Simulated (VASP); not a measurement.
HgTe: single point with PBE

HgTe:

```
Hg Te
1.0
     4.65544    0.00000    0.00000
    -2.32772    4.03173    0.00000
     0.00000    0.00000   10.42319
Hg Te
3 3
Direct
  0.68700 0.00299 0.33362
  0.98843 0.69060 0.66427
  0.30737 0.31724 0.00385
  0.51236 0.00080 0.83115
  0.00891 0.53338 0.16679
  0.48511 0.48381 0.49906
```

The cell comes from a database or a generator and needn't be the stable form of this composition.

The cell isn't the ideal one: atoms moved at random, drawn with an rms of 0.05 Å.

| Property | Result |
| --- | --- |
| Program | VASP 6.6.1 |
| Task | single point |
| Functional | PBE |
| Potentials or basis | VASP PAW PBE potentials, release 64 (Hg, Te) |
| Cutoff | 520 eV |
| k mesh | 7 × 7 × 3 |
| Occupations | fermi-dirac, width 0.05 eV |
| Spin | no spin polarisation |

```
Pressure               : 1.0 GPa
Largest force          : 0.533 eV/Å
Band gap on the k mesh : 0.69 eV, indirect (least direct gap 0.82 eV)
```

Forces on the atoms (eV/Å):
```
Hg  -0.057  0.181 -0.128
Hg   0.343  0.115  0.345
Hg   0.353 -0.128 -0.377
Te  -0.138  0.078  0.111
Te  -0.220 -0.049  0.248
Te  -0.281 -0.196 -0.198
```

Stress tensor (GPa, compression positive):
```
1.33 0.11 0.24
0.11 0.66 0.08
0.24 0.08 0.92
```

Levels at points of the mesh, in eV from the valence-band top:
```tsv
k point	band 25	band 26	band 27	band 28	band 29	band 30
(0.00, 0.00, 0.00)	-0.18	-0.14	-0.13	0.69	2.19	2.21
```

Wall time 4.3 min on 1 thread of Intel(R) Xeon(R) 6975P-C (Granite Rapids), with other jobs on the host, peak memory 0.58 GiB.

Caveat: spin-orbit coupling is left out, which moves the levels of the heavy elements; an odd mesh through Γ misses points on the zone boundary, where band edges often lie.
